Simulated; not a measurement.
BiSe:

```
CELL_PARAMETERS angstrom
0.00000 2.99500 2.99500
2.99500 0.00000 2.99500
2.99500 2.99500 0.00000
ATOMIC_POSITIONS crystal
Bi 0.00000 0.00000 0.00000
Se 0.50000 0.50000 0.50000
```

Measurements of this composition are mostly on another form, of space group No. 164.

- Program: an electronic-structure code
- Task: relaxation of cell and atoms
- Functional: PBEsol
- Potentials or basis: built-in PAW
- Cutoff: 420 eV (not typed: the program's choice for these potentials)
- k mesh: 8 × 8 × 8
- Occupations: fermi-dirac, width 0.05 eV
- Spin: no spin polarisation

At the start: volume 26.87 Å³/atom.

Problem. Where does the relaxation end?

Solution. It ends after 5 steps and the volume is 27.90 Å³/atom (+3.9 %); space group Fm-3m (No. 225, to 0.05 Å).

Step by step:
```csv
step,energy change (eV),largest force (eV/Å),volume (Å³)
1,0.0000,0.0000,53.73
2,-0.0039,0.0000,57.72
3,-0.0160,0.0000,55.94
4,-0.0161,0.0000,55.81
5,-0.0164,0.0000,55.81
```

Final structure:
```cif
data_structure
_symmetry_space_group_name_H-M 'P 1'
_symmetry_Int_Tables_number 1
_cell_length_a 4.2895
_cell_length_b 4.2895
_cell_length_c 4.2895
_cell_angle_alpha 60.000
_cell_angle_beta 60.000
_cell_angle_gamma 60.000
_cell_volume 55.81
loop_
_atom_site_label
_atom_site_type_symbol
_atom_site_fract_x
_atom_site_fract_y
_atom_site_fract_z
_atom_site_occupancy
Bi1 Bi 0.00000 0.00000 0.00000 1
Se1 Se 0.50000 0.50000 0.50000 1
```

Caveat: the plane-wave basis is chosen anew once the cell has moved, so the energies of steps on either side of that aren't comparable; the PAW data sets come from PBE, with cores solved anew for the run's functional, which leaves a small shift of forces and pressure.

Run time: the PBEsol cell relaxation behind this (2 atoms in its input) needed 4.3 s of wall time on 2 threads of Arm Neoverse V2, with a peak memory of 0.34 GiB. Launch command: `dft run input.yaml --threads 2 --pin off --max-ram 5632MiB --backend cpu --events-out ev --progress --plain --runs-dir out`. The host was shared with other jobs. The program was a development build.
